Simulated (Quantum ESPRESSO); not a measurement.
Crystal: AgAu.

```
Au Ag
1.0
     2.93517    0.00000    0.00000
    -1.46758    2.54193    0.00000
     0.00000    0.00000    4.69691
Au Ag
1 1
Direct
  0.66667 0.33333 0.00000
  0.00000 0.00000 0.50000
```

The cell comes from a database or a generator and needn't be the stable form of this composition.

```yaml
Program: Quantum ESPRESSO 7.5
Task: relaxation of cell and atoms
Functional: PBEsol
Dispersion: D4
Potentials_or_basis: GBRV 1.5 PBEsol
Cutoff: 762 eV
Density_cutoff: 6095 eV
k_mesh: 10 × 10 × 6
Occupations: fermi-dirac, width 0.05 eV
Spin: no spin polarisation
```

At the start: pressure -8.3 GPa; volume 17.52 Å³/atom.

Question: How do energy, volume and symmetry change on relaxing?

Answer: Over 7 steps the energy falls by 30.1 meV/atom and the volume is 16.44 Å³/atom (-6.2 %); space group P-6m2 (No. 187, to 0.05 Å).

Step by step:
```tsv
step	energy change (eV)	largest force (eV/Å)	pressure (GPa)	volume (Å³)
1	0.0000	0.0000	-8.33	35.04
2	-0.0299	0.0000	-6.11	34.37
3	-0.0575	0.0000	1.11	32.66
4	-0.0588	0.0000	0.03	32.87
5	-0.0592	0.0000	-0.09	32.90
6	-0.0603	0.0000	-0.20	32.92
7	-0.0602	0.0000	-0.06	32.89
```

Final structure:
```
CELL_PARAMETERS angstrom
2.85491 0.00000 0.00000
-1.42745 2.47242 0.00000
0.00000 0.00000 4.65922
ATOMIC_POSITIONS crystal
Au 0.66667 0.33333 0.00000
Ag 0.00000 0.00000 0.50000
```

Caveat: pairwise dispersion overbinds metals, which lowers pressure and volume.

The PBEsol+D4 cell relaxation behind this (2 atoms in its input) needed 2.1 min (wall time) on 2 MPI ranks of Arm Neoverse V2. The host was shared, so the time is rough.
